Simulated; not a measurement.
Here is a calculation.

Contents of input.yaml:

```yaml
crystal:
  lattice:
    - [0.0, 3.03, 3.03]
    - [3.03, 0.0, 3.03]
    - [3.03, 3.03, 0.0]
  atoms:
    - { symbol: La, position: [0.0, 0.0, 0.0] }
    - { symbol: Se, position: [0.5, 0.5, 0.5] }
hamiltonian:
  xc: pbesol
  pseudopotentials: { kind: paw }
kpoints:
  mp_grid: { grid: [8, 8, 8] }
scf:
  occupations: { method: fermi_dirac, width: 0.05 }
output:
  forces: true
  stress: true
relax:
  f_tol: 0.01
  max_steps: 40
  cell: { stress_tol: 0.05 }
```

Potentials or basis: built-in PAW.

Launch:

```console
$ dft run input.yaml --threads 2 --pin off --max-ram 5120MiB --backend cpu --events-out ev --progress --plain --runs-dir out
```

(1) What does it give for the relaxed volume?

(2) Predict the space group after relaxing (to 0.05 Å).

(3) Predict the relaxed cell.

## Answers

(1) 27.28 Å³/atom.

(2) Fm-3m (No. 225).

(3) a = 4.257 Å, b = 4.257 Å, c = 4.257 Å, α = 60.00°, β = 60.00°, γ = 60.00°.

Caveat: the PAW data sets come from PBE, with cores solved anew for the run's functional, which leaves a small shift of forces and pressure.

Cost: the PBEsol cell relaxation behind this (2 atoms in its input) needed 4.5 s of wall time on 2 threads of Arm Neoverse V1, with a peak memory of 0.36 GiB. The host was shared with other jobs. The program was a development build.
